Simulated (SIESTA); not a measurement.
**NiO2 under changes of volume**

One of the cells (10.555 Å³/atom); the others are scaled copies at fixed shape and fractional positions:

```
Ni O
1.0
     2.45384   -1.41637    0.00000
     2.45384    1.41637    0.00000
    -1.61797    0.00000    4.55528
Ni O
1 2
Direct
  0.00000 0.00000 0.00000
  0.26200 0.26200 0.76900
  0.73800 0.73800 0.23100
```

```yaml
Program: SIESTA 5.4.2
Functional: PBEsol
Potentials_or_basis: PseudoDojo 0.4 standard (PBEsol files)
Basis: DZP (energy shift 0.003 Ry; two zetas on semicore shells)
Grid_cutoff: 800 Ry
Energy_shift: 0.003 Ry
k_mesh: 11 × 11 × 6
Occupations: fermi-dirac, width 0.05 eV
Spin: collinear spin, ferromagnetic start
Starting_moments: "[1.0, 0.0, 0.0] μB"
```

```csv
volume (Å³/atom),energy over the lowest point (meV/atom),pressure (GPa),gap on the mesh (eV),largest force (eV/Å)
9.727,0.00,-5.7,0.66,1.119
9.934,9.98,-9.5,0.64,1.353
10.141,24.49,-12.9,0.62,1.571
10.555,66.03,-18.9,0.59,1.950
10.762,?,?,?,?
10.969,120.72,-23.3,0.56,2.271
```

What does the run at 10.762 Å³/atom give?

Energy over the lowest point 91.96 meV/atom; pressure -21.2 GPa; gap on the mesh 0.57 eV; largest force 2.119 eV/Å.

Worked out: A Birch-Murnaghan fit of order 3 (a polynomial in V^(-2/3)) to the other rows has its minimum at 9.46 Å³/atom, just outside them, with B0 = V·E''(V) = 221 GPa and B' = 4.5 at fixed shape and positions, which overstates the stiffness. It gives 91.90 meV/atom at 10.762 Å³/atom, against the run's 91.96, and -dE/dV = -21.2 GPa, against -21.2. A straight line through the other rows of the gap, of slope -0.823 eV per unit of ln V, gives 0.57 eV, against the run's 0.57.

Energies are extrapolated to zero smearing.

Caveats: short orbitals over semicore shells can move pressures by several GPa; an odd mesh through Γ misses points on the zone boundary, where band edges often lie; the basis of atomic orbitals isn't converged, which shifts pressures, moduli and gaps; forces of over 1 eV/Å show positions far from the minimum, so gaps and moduli don't describe the material at rest.

Time and hardware: 6 timed runs behind this (PBEsol single point; inputs of 3 atoms) needed 85 to 98 s of wall time each (median 93 s), on one thread of Arm Neoverse V1. Launch command of the longest: `siesta < NiO2.fdf > NiO2.out 2>&1`. The hosts were shared with other jobs.
